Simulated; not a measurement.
**Na2MoO4: a single-point run**

The task is a single point on Na2MoO4 that gives the gradients at the nuclei.

Method: DFT, PBE, plane-wave PAW, default files, scalar-relativistic, frozen cores.

### 1 The system as given

It takes space group Fd-3m (No. 227, cubic). The conventional cell has a = 9.031 Å, b = 9.031 Å, c = 9.031 Å, α = 90.00°, β = 90.00°, γ = 90.00°. Na (site symmetry -3m) is surrounded by 6 O at 2.37 Å. Mo (site symmetry -43m) is surrounded by 4 O at 1.77 Å. Around O (site symmetry 3m) lie 1 Mo at 1.77 Å and 3 Na at 2.37 Å.

Structure file:

```cif
data_structure
_symmetry_space_group_name_H-M 'P 1'
_symmetry_Int_Tables_number 1
_cell_length_a 6.3861
_cell_length_b 6.3861
_cell_length_c 6.3861
_cell_angle_alpha 60.000
_cell_angle_beta 60.000
_cell_angle_gamma 60.000
_cell_volume 184.16
loop_
_atom_site_label
_atom_site_type_symbol
_atom_site_fract_x
_atom_site_fract_y
_atom_site_fract_z
_atom_site_occupancy
Na1 Na 0.12500 0.12500 0.12500 1
Na2 Na 0.62500 0.12500 0.12500 1
Na3 Na 0.12500 0.12500 0.62500 1
Na4 Na 0.12500 0.62500 0.12500 1
Mo1 Mo 0.50000 0.50000 0.50000 1
Mo2 Mo 0.75000 0.75000 0.75000 1
O1 O 0.86330 0.86330 0.86330 1
O2 O 0.83990 0.38670 0.38670 1
O3 O 0.38670 0.38670 0.83990 1
O4 O 0.38670 0.83990 0.38670 1
O5 O 0.86330 0.86330 0.41010 1
O6 O 0.86330 0.41010 0.86330 1
O7 O 0.38670 0.38670 0.38670 1
O8 O 0.41010 0.86330 0.86330 1
```

### 2 The run

input.yaml

```yaml
crystal:
  lattice:
    - [0.0, 4.5156359413, 4.5156359413]
    - [4.5156359413, 0.0, 4.5156359413]
    - [4.5156359413, 4.5156359413, 0.0]
  atoms:
    - { symbol: Na, position: [0.125, 0.125, 0.125] }
    - { symbol: Na, position: [0.625, 0.125, 0.125] }
    - { symbol: Na, position: [0.125, 0.125, 0.625] }
    - { symbol: Na, position: [0.125, 0.625, 0.125] }
    - { symbol: Mo, position: [0.5, 0.5, 0.5] }
    - { symbol: Mo, position: [0.75, 0.75, 0.75] }
    - { symbol: O, position: [0.86330151, 0.86330151, 0.86330151] }
    - { symbol: O, position: [0.83990453, 0.38669849, 0.38669849] }
    - { symbol: O, position: [0.38669849, 0.38669849, 0.83990453] }
    - { symbol: O, position: [0.38669849, 0.83990453, 0.38669849] }
    - { symbol: O, position: [0.86330151, 0.86330151, 0.41009547] }
    - { symbol: O, position: [0.86330151, 0.41009547, 0.86330151] }
    - { symbol: O, position: [0.38669849, 0.38669849, 0.38669849] }
    - { symbol: O, position: [0.41009547, 0.86330151, 0.86330151] }
kpoints:
  mp_grid: { grid: [4, 3, 5] }
scf:
  occupations: { method: fermi_dirac, width: 0.02 }
  max_iter: 75
hamiltonian:
  xc: pbe
  pseudopotentials: { kind: paw, frozen_core: stored }
output:
  forces: true
  stress: true
  populations: true
  efg: { quadrupole_moments_barn: { Na: 0.104, Mo: -0.022, O: -0.02558 } }
```

The run is started by

```bash
dft run input.yaml --threads 1 --pin off --max-ram 3072MiB --backend cpu --events-out ev --progress --plain --runs-dir out
```

Q: Will this input give a usable result? If not, why, and what should change?

The program finished normally, with warnings (gradients without spin orbit, symmetry narrowed by mesh). Its log warns: «crystal.symmetry: narrowed to the stabiliser of the k-point mesh — unitary ops 48 → 2; excluded 46 operations that carry a point of the 4×3×5 mesh (shift [0, 0 ...»

Look at the input: kpoints.mp_grid.grid is [4, 3, 5]. What could go wrong: uneven k-mesh. It still converged here, which does not make the setting sound.

Run again and compare: set kpoints.mp_grid.grid to [4, 4, 4].

Of two timed runs behind this (inputs of 14 atoms), the shorter took 2.9 s of wall time and the longer 8.5 s, on one thread of AMD EPYC 9R45 (Zen 5). The hosts were shared with other jobs. The program was a development build.
